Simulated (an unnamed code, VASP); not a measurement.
Two plane-wave programs on HgSe

The input INCAR:

```
PREC = Accurate
ENCUT = 520
EDIFF = 1E-6
ISMEAR = 0
SIGMA = 0.1
LREAL = F
LASPH = T
NELM = 100
ALGO = Fast
ISIF = 2
LWAVE = F
LCHARG = T
GGA = PE
LELF = T
LVHAR = T
NBANDS = 16
```

The input KPOINTS:

```
Automatic mesh
0
Gamma
  12 12 12
```

The input POSCAR:

```
HgSe
1.0
    0.0000000000      3.0261988811      3.0261988811
    3.0261988811      0.0000000000      3.0261988811
    3.0261988811      3.0261988811      0.0000000000
Hg Se
1 1
Direct
    0.0000000000      0.0000000000      0.0000000000
    0.5000000000      0.5000000000      0.5000000000
```

Input for the unnamed code:

```yaml
crystal:
  lattice:
    - [0.0, 3.0261988811, 3.0261988811]
    - [3.0261988811, 0.0, 3.0261988811]
    - [3.0261988811, 3.0261988811, 0.0]
  atoms:
    - { symbol: Hg, position: [0.0, 0.0, 0.0] }
    - { symbol: Se, position: [0.5, 0.5, 0.5] }
basis:
  ecutwfc: 420
kpoints:
  mp_grid: { grid: [12, 12, 12] }
hamiltonian:
  xc: pbe
scf:
  occupations: { method: gaussian, width: 0.1 }
output:
  forces: true
  stress: true
  eigenvalues: true
```

Alike in both runs: task single point; functional PBE; k mesh 12 × 12 × 12; occupations gaussian, width 0.1 eV; no spin polarisation.

|  | VASP | unnamed code |
| --- | --- | --- |
| version | VASP 6.6.1 | unnamed code |
| potentials or method | VASP PAW PBE potentials, release 64 (Hg, Se) | scalar-relativistic, plane waves, PAW |
| plane-wave cutoff (eV) | 520 | 420 |
| valence electrons in the cell | 18 | 36 |

|  | VASP | unnamed code | unnamed code less VASP |
| --- | --- | --- | --- |
| gap on the k mesh at the Fermi level (eV) | none | none | - |
| pressure (GPa) | -5.1 | -5.3 | -0.15 |

A gap of «none» marks a metal or a gap that the smearing closes. The two sets of potentials don't hold the same shells in valence.

The runs have no spin-orbit coupling, so splittings on Hg are missing.

Cost of the runs:

|  | unnamed code | VASP |
| --- | --- | --- |
| wall time | 6.9 s | not given |
| run on | 1 thread | 1 core |
| processor | not recorded | Intel Xeon 6975P-C (Granite Rapids) |
| launch command | `dft run input.yaml --threads 1 --pin off --max-ram 1331MiB --backend cpu --events-out ev --progress --plain --runs-dir out` | `mpirun -np 1 vasp_std > vasp.out` |

Each time is that of a single run on a host shared with other jobs, which can slow it. A run may also have computed things that aren't shown. The unnamed code was a development build.
